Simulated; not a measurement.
# InTe (Fm-3m): notebook, part 2 of 3

The steps go on from the part before.

## (3) Band structure, BLYP+D3(BJ), collinear spin, ferromagnetic start

Contents of input.yaml:

```yaml
crystal:
  lattice:
    - [0.0, 3.08, 3.08]
    - [3.08, 0.0, 3.08]
    - [3.08, 3.08, 0.0]
  atoms:
    - { symbol: Te, position: [0.5, 0.5, 0.5], spin: 0.5 }
    - { symbol: In, position: [0.0, 0.0, 0.0] }
hamiltonian:
  xc: blyp
  pseudopotentials: { kind: nc }
  dispersion: d3bj
magnetization:
  spin_polarized: true
kpoints:
  mp_grid: { grid: [8, 8, 8] }
  band_path:
    path:
      - [[0.0, 0.0, 0.0], [0.5, 0.0, 0.5], [0.5, 0.25, 0.75], [0.375, 0.375, 0.75], [0.0, 0.0, 0.0], [0.5, 0.5, 0.5], [0.625, 0.25, 0.625], [0.5, 0.25, 0.75], [0.5, 0.5, 0.5], [0.375, 0.375, 0.75]]
      - [[0.625, 0.25, 0.625], [0.5, 0.0, 0.5]]
    npoints: 14
scf:
  occupations: { method: cold, width: 0.15 }
  n_extra_bands: 6
output:
  forces: true
  stress: true
  eigenvalues: true
  fatbands: false
```

Potentials or basis: NC.

On the command line:

```sh
> dft run input.yaml --threads 1 --pin off --max-ram 2560MiB --backend cpu --events-out ev --progress --plain --runs-dir out
```

The log of the run:

```text
Warning: RAYON_NUM_THREADS=1 ignored (pool sized by the plan → 1); use --threads N
scf.n_extra_bands = 6 over 15 filled bands (N_el = 29.0): the run solves 21 bands
Engine: dft, aarch64-unknown-linux-gnu
Pseudopotentials: kind: nc
Pseudopotential: Te, nc, valence charge 16, recommended cutoff 1120 eV (normal), Te.nc.paw
Pseudopotential: In, nc, valence charge 13, recommended cutoff 952.398519 eV (normal), In.nc.paw
Functional definition: BLYP
  parameter beta = 0.0042
  parameter a = 0.04918
  parameter b = 0.132
  parameter c = 0.2533
  parameter d = 0.349
  exchange = b88_x(beta = beta)
  correlation = lyp_c(a = a, b = b, c = c, d = d)
Crystal: 2 atoms, lattice volume = 58.436 Å³
Basis set: ecut = 1120 eV, 4957 PW (Γ), exchange–correlation on 96×96×96 points (8 copies of the dense FFT grid, shifted against one another)
Bands: 21, of which v1, the nominal top of the filled ones, is band 15 counted from 1 (14 counted from 0)
Symmetry: 48 space group operations
Space group: Fm-3m (ITA 225), of the structure as read, at distance tolerance 3.9e-5 Å
Magnetic group: BNS 225.116 (UNI 1618), of the structure as read, at distance tolerance 3.9e-5 Å
k-points: 29 of 512
Non-local potential: Te, projectors of the file, l = 0: 3, l = 1: 3, l = 2: 2, l = 3: 2
Non-local potential: In, projectors of the file, l = 0: 2, l = 1: 2, l = 2: 2, l = 3: 1
Initial density: superposition of atomic densities (chi_scale 0.1, normalization cell)
Starting moments: Σ|m| = 0.5 μB on 1 of 2 sites
Initial wavefunctions: pseudopotential atomic-orbital guess
Functional: x = b88, c = lyp
iter 1 solved again at ethr=1.21e-3 eV; its pass at ethr=3.10e-3 eV (dr2=3.51e-1 eV) is discarded
SCF iter   1: F=—  HF=-4763.603388 eV  |F-HF|=—  |Δ(HF+E_count)|=         —  Δρ=1.96e-2 (↑1.96e-2 ↓1.95e-2)  dr2=3.50e-1  dr2_m=1.60e-1  M=0.056 μB ∫|m|=0.057 μB  β_m=0.30  ethr=1.21e-3  ⟨swp⟩=1.9  Hψ=10346  notcnv=0
preconditioner: auto → Kerker (q_TF=auto, 2.428 Å⁻¹)  [metal: Δε(μ)=0.039 eV  Ē_g=15.722 eV  σ=0.150 eV  W_gap=0.16  n_scr=14 (ndim 8)  ℏωp=21.2 eV  f_vac=0.000  D(μ)=1.49/eV (n_scr^D=14)]
spin=Collinear: Kerker preconditioning applied to the charge; magnetization (m = ρ↑ − ρ↓) channel mixes plain (no charge-response kernel on spin).
SCF iter   2: F=—  HF=-4763.574114 eV  |F-HF|=—  |Δ(HF+E_count)|=   2.93e-2  S|Δr|=    0.00e0  Δρ=1.42e-2 (↑1.40e-2 ↓1.42e-2)  dr2=2.11e-1  dr2_m=8.00e-2  M=0.043 μB ∫|m|=0.044 μB  β_m=0.30  ethr=1.21e-3  ⟨swp⟩=2.0  Hψ=1400  notcnv=0
SCF iter   3: F=—  HF=-4763.530380 eV  |F-HF|=—  |Δ(HF+E_count)|=   4.37e-2  S|Δr|=    0.00e0  Δρ=9.41e-3 (↑8.73e-3 ↓9.41e-3)  dr2=7.74e-3  dr2_m=4.02e-2  M=0.031 μB ∫|m|=0.032 μB  β_m=0.30  ethr=7.27e-4  ⟨swp⟩=3.2  Hψ=2524  notcnv=0
SCF iter   4: F=—  HF=-4763.533835 eV  |F-HF|=—  |Δ(HF+E_count)|=   3.45e-3  S|Δr|=    0.00e0  Δρ=6.67e-3 (↑6.14e-3 ↓6.67e-3)  dr2=4.16e-3  dr2_m=2.02e-2  M=0.024 μB ∫|m|=0.024 μB  β_m=0.30  ethr=2.67e-5  ⟨swp⟩=2.2  Hψ=1882  notcnv=0  defer=27
SCF iter   5: F=—  HF=-4763.537529 eV  |F-HF|=—  |Δ(HF+E_count)|=   3.69e-3  S|Δr|=    0.00e0  Δρ=4.42e-3 (↑4.42e-3 ↓4.40e-3)  dr2=5.36e-4  dr2_m=1.02e-2  M=0.018 μB ∫|m|=0.019 μB  β_m=0.30  ethr=1.43e-5  ⟨swp⟩=2.0  Hψ=1838  notcnv=0  defer=27
SCF iter   6: F=—  HF=-4763.538485 eV  |F-HF|=—  |Δ(HF+E_count)|=   9.56e-4  S|Δr|=    0.00e0  Δρ=3.13e-3 (↑3.10e-3 ↓3.13e-3)  dr2=2.59e-4  dr2_m=5.15e-3  M=0.014 μB ∫|m|=0.014 μB  β_m=0.30  ethr=1.85e-6  ⟨swp⟩=2.9  Hψ=1817  notcnv=0  defer=27
SCF iter   7: F=—  HF=-4763.539182 eV  |F-HF|=—  |Δ(HF+E_count)|=   6.97e-4  S|Δr|=    0.00e0  Δρ=2.22e-3 (↑2.22e-3 ↓2.19e-3)  dr2=2.38e-5  dr2_m=2.60e-3  M=0.011 μB ∫|m|=0.011 μB  β_m=0.30  ethr=8.94e-7  ⟨swp⟩=2.4  Hψ=1754  notcnv=0  defer=27
Mixer restart at iter 7: flushing history
spin-set hold released at iteration 7 (site moments contracting): the magnetisation degrees of freedom join the quasi-Newton model from the next iteration; the mixer history was flushed
SCF iter   8: F=—  HF=-4763.539332 eV  |F-HF|=—  |Δ(HF+E_count)|=   1.51e-4  S|Δr|=    0.00e0  Δρ=1.58e-3 (↑1.58e-3 ↓1.56e-3)  dr2=1.59e-5  dr2_m=1.32e-3  M=0.008 μB ∫|m|=0.009 μB  β_m=0.65  ethr=8.21e-8  ⟨swp⟩=3.0  Hψ=2026  notcnv=0  defer=27
SCF iter   9: F=—  HF=-4763.539640 eV  |F-HF|=—  |Δ(HF+E_count)|=   3.08e-4  S|Δr|=    0.00e0  Δρ=6.12e-5 (↑4.96e-5 ↓6.12e-5)  dr2=1.74e-6  dr2_m=1.39e-6  M=0.001 μB ∫|m|=0.001 μB  β_m=0.82  ethr=5.49e-8  ⟨swp⟩=3.2  Hψ=2307  notcnv=0  defer=27
SCF iter  10: F=—  HF=-4763.539643 eV  |F-HF|=—  |Δ(HF+E_count)|=   2.81e-6  S|Δr|=    0.00e0  Δρ=2.46e-5 (↑1.84e-5 ↓2.46e-5)  dr2=6.15e-7  dr2_m=1.74e-7  M=0.000 μB ∫|m|=0.000 μB  β_m=0.91  ethr=6.00e-9  ⟨swp⟩=2.7  Hψ=1785  notcnv=0  defer=27
SCF iter  11: F=—  HF=-4763.539644 eV  |F-HF|=—  |Δ(HF+E_count)|=   6.71e-7  S|Δr|=    0.00e0  Δρ=4.57e-6 (↑4.57e-6 ↓3.60e-6)  dr2=4.64e-8  dr2_m=2.83e-9  M=-0.000 μB ∫|m|=0.000 μB  β_m=0.96  ethr=3.45e-10  ⟨swp⟩=16.3  Hψ=11095  notcnv=0
SCF iter  12: F=—  HF=-4763.539644 eV  |F-HF|=—  |Δ(HF+E_count)|=   3.22e-8  S|Δr|=    0.00e0  Δρ=1.25e-6 (↑1.09e-6 ↓1.25e-6)  dr2=1.84e-9  dr2_m=2.38e-10  M=-0.000 μB ∫|m|=0.000 μB  β_m=0.96  ethr=1.60e-10  ⟨swp⟩=6.9  Hψ=3828  notcnv=0
SCF iter  13: F=-4763.539644 eV  HF=-4763.539644 eV  |F-HF|=1.09e-11  |Δ(HF+E_count)|=  9.41e-10  S|Δr|=    0.00e0  Δρ=1.76e-7 (↑1.36e-7 ↓1.76e-7)  dr2=3.26e-11  dr2_m=6.52e-12  M=-0.000 μB ∫|m|=0.000 μB  ethr=6.36e-12  ⟨swp⟩=4.3  Hψ=3228  notcnv=0
WARN: the starting moments were not kept: the SCF closed with an absolute magnetisation of 1.1e-6 μB, where they sum to 0.5 μB in size (1 site). That is at most 0.1 of that sum. Measured as dr2_m measures the in/out step, that magnetisation stands 1.1e-13 eV from none, at or under the dr2_threshold of 1.0e-7 eV: it is no larger than a step whose dr2_m would equal this threshold. The system may hold no moment; this SCF shows only that its start led to no more than that. To try another start: raise the starting moments (crystal.atoms[].spin, magnetization.per_species, magnetization.initial_magnetization, or on a non-collinear deck that types none of these the spinor_matrix: blocks that start its atoms; where the total moment is fixed, keep their sum and leave initial_magnetization as it is; typed ones take the place of any that the run laid by itself, positive ones on a crystal's lanthanoids without a Hubbard term where scf.initial_density.shell_occupations: [] is typed) or, if the notice of its spin-set hold's release reads "site moments contracting" or "site moments show no strong build", lengthen the hold (scf.mixing.spin_hold: { on: { confirm: 4 } }). Each may lead to a state that holds a moment. A second SCF, from the converged charge density, with the starting moments and any scf.initial_density.shell_occupations laid on it anew, would have followed, and was not run: the deck does not ask for one (magnetization.retry_lost_moments is false, the default). To let it run, set magnetization.retry_lost_moments: true and run the deck again, where that key's refused combinations let it; where memory then withholds it, that run's warning says so.
SCF 1 converged in 13 iterations: F = -4763.539644 eV  dr2 = 3.26e-11
NSCF: frozen V_eff on 142 k-points
this state was not tested for a lower state beside it, because cold or Methfessel-Paxton smearing, or corrected tetrahedra, fill the levels in a way that the test cannot read (fill_not_monotonic; see scf.lower_state_search)
SCF converged after 13 iterations
Magnetization: -0.0000 μB (14.5000 up, 14.5000 down)
Absolute magnetization: 0.0000 μB (∫|ρ↑−ρ↓|)
Spin contamination: 0.0000 ħ² per cell (⟨S²⟩ above its minimum at these occupations)
Per-site moments (μB) at R_I (Å): [(1.049898316455134e-7, 1.2705), (-3.55263105221666e-7, 1.2705)]
Free energy (F): -4763.539644 eV
Harris-Foulkes:  -4763.539644 eV  (|F-HF|=1.09e-11)
Internal energy: -4763.532793 eV  (E = F + TS)
E sigma→0 (E₀):  -4763.537360 eV
Entropy (-TS):   -0.006851 eV (-3.426 meV/atom)
Fermi energy:    10.571859 eV
--- Per-component energies (eV) ---
  E_band       = -258.586478
  E_kinetic    = 2881.919045
  E_local      = -3353.609110  (includes V_loc(G=0)·N_el)
  E_nonlocal   = -1349.721863
  E_hartree    = 1148.842466
  E_xc         = -1281.727499
  E_vxc        = -734.859477  (∫ρ·V_xc dr)
  E_ewald      = -2807.340929
  E_disp       = -1.894902  (pairwise vdW)
  E_smearing   = -0.006851  (= −TS)
  E_closure    = -0.000000  (closes the sum)
  Σ components = -4763.539644   (vs F -4763.539644, Δ=0.00e0)
--- Forces (eV/Å), atoms counted from 1 ---
  atom   1  Te     0.00000000    -0.00000000     0.00000000
  atom   2  In    -0.00000000     0.00000000     0.00000000
  max |Σ_I F_I| component: 1.95e-27 eV/Å
--- Stress (GPa, compression-positive) ---
        1.649244       0.000000       0.000000
        0.000000       1.649244       0.000000
        0.000000       0.000000       1.649244
  P = ⅓ Tr σ = 1.6492 GPa (16.492 kbar)
--- Band table (eV; the first three rows and the last of 58) ---
  k-point 0 ↑: bands = ["-26.3327", "-26.3327", "-26.3282", "-26.3282", "-26.3282", "-4.3240", "-4.3240", "-4.3017", "-4.3017", "-4.3017", "-2.1517", "8.1221", "8.8598", "8.8598", "8.8598", "15.7860", "15.7860", "15.7860", "16.3473", "16.3473", "16.3473"]
  k-point 1 ↑: bands = ["-26.3326", "-26.3326", "-26.3281", "-26.3281", "-26.3281", "-4.3282", "-4.3282", "-4.3017", "-4.2985", "-4.2985", "-2.0259", "6.7908", "8.8843", "8.8843", "10.0238", "14.8635", "14.9430", "14.9430", "16.4394", "16.7199", "16.7199"]
  k-point 2 ↑: bands = ["-26.3325", "-26.3325", "-26.3280", "-26.3277", "-26.3277", "-4.3397", "-4.3397", "-4.3020", "-4.2893", "-4.2893", "-1.6797", "5.2359", "8.9628", "8.9628", "11.0545", "13.7283", "13.7428", "13.7428", "16.8565", "17.6324", "17.6324"]
  k-point 28 ↓: bands = ["-26.3329", "-26.3321", "-26.3276", "-26.3276", "-26.3265", "-4.4621", "-4.3335", "-4.2919", "-4.2919", "-4.2612", "-0.4397", "4.9550", "6.1678", "6.1678", "10.7570", "13.1285", "16.0768", "16.0768", "18.6290", "18.6290", "22.5577"]
```

It took 60 s on 1 thread of Arm Neoverse V1, shared host; peak memory 0.84 GiB.

What came out:

```yaml
Free_energy: -4763.5396 eV
Pressure: 1.6 GPa
Band_gap_on_the_k_mesh: none (metal or under the smearing width)
Net_moment: 0.00 μB per cell
Absolute_moment: 0.00 μB per cell
```

Levels at the corners of the path, in eV from the Fermi level:
Spin up:
```csv
point,band 13,band 14,band 15,band 16,band 17,band 18
Γ,-1.71,-1.71,-1.71,5.21,5.21,5.21
X,-4.20,-3.30,-3.30,3.08,6.77,6.77
W,-4.40,-4.40,0.19,2.56,5.50,5.50
K,-4.77,-2.77,-1.51,4.17,4.68,5.83
Γ,-1.71,-1.71,-1.71,5.21,5.21,5.21
L,-1.43,-1.43,1.25,1.95,1.96,1.96
U,-4.77,-2.77,-1.51,4.17,4.68,5.83
W,-4.40,-4.40,0.19,2.56,5.50,5.50
L,-1.43,-1.43,1.25,1.95,1.96,1.96
K,-4.77,-2.77,-1.51,4.17,4.68,5.83
U,-4.77,-2.77,-1.51,4.17,4.68,5.83
X,-4.20,-3.30,-3.30,3.08,6.77,6.77
```
Spin down:
| point | band 11 | band 12 | band 13 | band 14 | band 15 | band 16 | band 17 | band 18 | band 19 | band 20 |
| --- | --- | --- | --- | --- | --- | --- | --- | --- | --- | --- |
| Γ | -12.72 | -2.45 | -1.71 | -1.71 | -1.71 | 5.21 | 5.21 | 5.21 | 5.78 | 5.78 |
| X | -11.00 | -5.20 | -4.20 | -3.30 | -3.30 | 3.08 | 6.77 | 6.77 | 8.03 | 10.67 |
| W | -11.01 | -5.62 | -4.40 | -4.40 | 0.19 | 2.56 | 5.50 | 5.50 | 8.06 | 8.06 |
| K | -11.06 | -5.83 | -4.77 | -2.77 | -1.51 | 4.17 | 4.68 | 5.83 | 6.83 | 9.39 |
| Γ | -12.72 | -2.45 | -1.71 | -1.71 | -1.71 | 5.21 | 5.21 | 5.21 | 5.78 | 5.78 |
| L | -11.59 | -7.05 | -1.43 | -1.43 | 1.25 | 1.95 | 1.96 | 1.96 | 8.95 | 9.89 |
| U | -11.06 | -5.83 | -4.77 | -2.77 | -1.51 | 4.17 | 4.68 | 5.83 | 6.83 | 9.39 |
| W | -11.01 | -5.62 | -4.40 | -4.40 | 0.19 | 2.56 | 5.50 | 5.50 | 8.06 | 8.06 |
| L | -11.59 | -7.05 | -1.43 | -1.43 | 1.25 | 1.95 | 1.96 | 1.96 | 8.95 | 9.89 |
| K | -11.06 | -5.83 | -4.77 | -2.77 | -1.51 | 4.17 | 4.68 | 5.83 | 6.83 | 9.39 |
| U | -11.06 | -5.83 | -4.77 | -2.77 | -1.51 | 4.17 | 4.68 | 5.83 | 6.83 | 9.39 |
| X | -11.00 | -5.20 | -4.20 | -3.30 | -3.30 | 3.08 | 6.77 | 6.77 | 8.03 | 10.67 |

Caveat: the potentials were made for another functional, which shifts forces and pressure; spin-orbit coupling is left out, which moves the levels of the heavy elements; pairwise dispersion overbinds metals, which lowers pressure and volume; the starting moments weren't kept.

## (4) Band structure, HSE06+D4

Contents of input.yaml:

```yaml
crystal:
  lattice: { a: 6.16, b: 6.16, c: 6.16, alpha: 90.0, beta: 90.0, gamma: 90.0 }
  space_group: 225
  reduce_to_primitive: true
  atoms:
    - { symbol: Te, wyckoff: "4b", position: [0.5, 0.0, 0.0] }
    - { symbol: In, wyckoff: "4a", position: [0.0, 0.0, 0.0] }
hamiltonian:
  xc: hse06
  pseudopotentials: { kind: paw, core: small }
  dispersion: d4
kpoints:
  mp_grid: { grid: [4, 4, 4] }
  band_path:
    path:
      - [[0.0, 0.0, 0.0], [0.5, 0.0, 0.5], [0.5, 0.25, 0.75], [0.375, 0.375, 0.75], [0.0, 0.0, 0.0], [0.5, 0.5, 0.5], [0.625, 0.25, 0.625], [0.5, 0.25, 0.75], [0.5, 0.5, 0.5], [0.375, 0.375, 0.75]]
      - [[0.625, 0.25, 0.625], [0.5, 0.0, 0.5]]
    npoints: 4
scf:
  occupations: { method: methfessel_paxton, width: 0.15 }
  n_extra_bands: 6
output:
  forces: true
  stress: true
  eigenvalues: true
  fatbands: false
```

Potentials or basis: built-in PAW.

On the command line:

```sh
> dft run input.yaml --threads 1 --pin off --max-ram 2560MiB --backend cpu --events-out ev --progress --plain --runs-dir out
```

Run time: 4.3 min. Hardware: 1 thread of Arm Neoverse V1, shared host; peak memory 0.78 GiB.

Results (log left out):

```yaml
Free_energy: -12587.6434 eV
Pressure: -1.3 GPa
Band_gap_on_the_k_mesh: none (metal or under the smearing width)
```

Levels at the corners of the path, in eV from the Fermi level:
```
point  band 11  band 12  band 13  band 14  band 15  band 16  band 17  band 18
    Γ   -13.44    -1.43    -1.36    -1.36    -1.36     6.65     6.65     6.65
    X   -11.44    -5.35    -3.66    -3.16    -3.16     3.69     8.37     8.37
    W   -11.44    -5.50    -4.44    -4.44     1.03     3.62     6.44     6.44
    K   -11.50    -5.79    -4.87    -2.57    -0.87     5.10     5.96     7.11
    Γ   -13.44    -1.43    -1.36    -1.36    -1.36     6.65     6.65     6.65
    L   -12.10    -7.24    -1.09    -1.09     2.10     2.90     2.90     3.21
    U   -11.50    -5.79    -4.87    -2.57    -0.87     5.10     5.96     7.11
    W   -11.44    -5.50    -4.44    -4.44     1.03     3.62     6.44     6.44
    L   -12.10    -7.24    -1.09    -1.09     2.10     2.90     2.90     3.21
    K   -11.50    -5.79    -4.87    -2.57    -0.87     5.10     5.96     7.11
    U   -11.50    -5.79    -4.87    -2.57    -0.87     5.10     5.96     7.11
    X   -11.44    -5.35    -3.66    -3.16    -3.16     3.69     8.37     8.37
```

Caveat: the k mesh is coarse (spacing up to 0.44 Å⁻¹), so the values aren't converged, least of all with exact exchange; spin-orbit coupling is left out, which moves the levels of the heavy elements; pairwise dispersion overbinds metals, which lowers pressure and volume; the PAW data sets come from PBE, with cores solved anew for the run's functional, which leaves a small shift of forces and pressure; the thresholds are loose for stress.

[end of part 2 of 3]
